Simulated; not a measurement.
**LuHg in the CsCl-type structure: a workflow**

**What was measured.** A cell as deposited of cubic LuHg (space group Pm-3m), temperature not stated, from the Crystallography Open Database (1984), has a = 3.607 Å and 23.46 Å³/atom.

Method: PBE, scalar-relativistic; no spin polarisation; PAW, 420 eV, 10×10×10 k-mesh, Gaussian smearing of 0.05 eV. The datasets are the program's generated set soft_2.

The start was a prototype's sites filled with these elements; the Crystallography Open Database holds the compound in this structure.

The first cell, 1 % over the database's volume:

```
Lu Hg
1.0
     3.61898    0.00000    0.00000
     0.00000    3.61898    0.00000
     0.00000    0.00000    3.61898
Lu Hg
1 1
Direct
  0.00000 0.00000 0.00000
  0.50000 0.50000 0.50000
```

The first steps of the search for zero pressure:

| run | level | k-mesh | kind | V (Å³/atom) | P (GPa) | gap on the mesh (eV) |
| --- | --- | --- | --- | --- | --- | --- |
| 1 | PBE | 10×10×10 | fixed cell | 23.70 | 2.3 | metal |
| 2 | PBE | 10×10×10 | fixed cell | 24.06 | 1.1 | metal |

Problem. At which volume does PBE reach zero pressure?

Solution. 24.41 Å³/atom, about 3.0 % over the start.

The steps that followed:

| run | level | k-mesh | kind | V (Å³/atom) | P (GPa) | E − E(final) (meV/atom) | gap on the mesh (eV) |
| --- | --- | --- | --- | --- | --- | --- | --- |
| 3 | PBE | 10×10×10 | fixed cell | 24.41 | 0.0 | 0.0 | metal |

Cell and atoms are those of this level's equilibrium.

The final structure (symmetry read at 0.01 Å). The structure is cubic, space group Pm-3m (No. 221). Conventional cell: a = 3.655 Å, b = 3.655 Å, c = 3.655 Å, α = 90.00°, β = 90.00°, γ = 90.00°. Lu (site symmetry m-3m) is surrounded by 8 Hg at 3.17 Å. Hg (site symmetry m-3m) is surrounded by 8 Lu at 3.17 Å. (Shells end 15 % past the nearest neighbour.)

At the final geometry the gap, band path included, is zero (metallic). The equation of state gives B0 = 72 GPa and B0′ = 4.8. Against the elements' standard states, run alike and uncorrected, the formation energy is -0.45 eV/atom. 

**What lies behind the numbers.**

The calculation's cell holds 45 valence electrons, an odd number. Without magnetic order each band takes two, so one stays part-filled and the crystal must be a metal. (Only strong correlation, outside this picture, could make a Mott insulator of it.)

**Against experiment.** PBE gives 3.655 Å and 24.41 Å³/atom, +4.0 % in volume (+1.3 % in length) from the database's cell. PBE usually overestimates volumes by a few per cent. Spin–orbit coupling, left out, also moves the volume of such heavy elements' compounds.

For elements this heavy, spin–orbit coupling would shift levels and gaps; it isn't included here.

Timing: 11 of the runs behind this (PBE single point; inputs of 2 atoms) needed 2.3 to 15 s of wall time each (median 2.9 s), on 2 threads of Arm Neoverse V1. Launch command: `dft run input.yaml --threads 2 --pin off --max-ram 2662MiB --backend cpu --events-out ev --progress --plain --runs-dir out`. The hosts were shared, so the times are rough. The program was a development build.
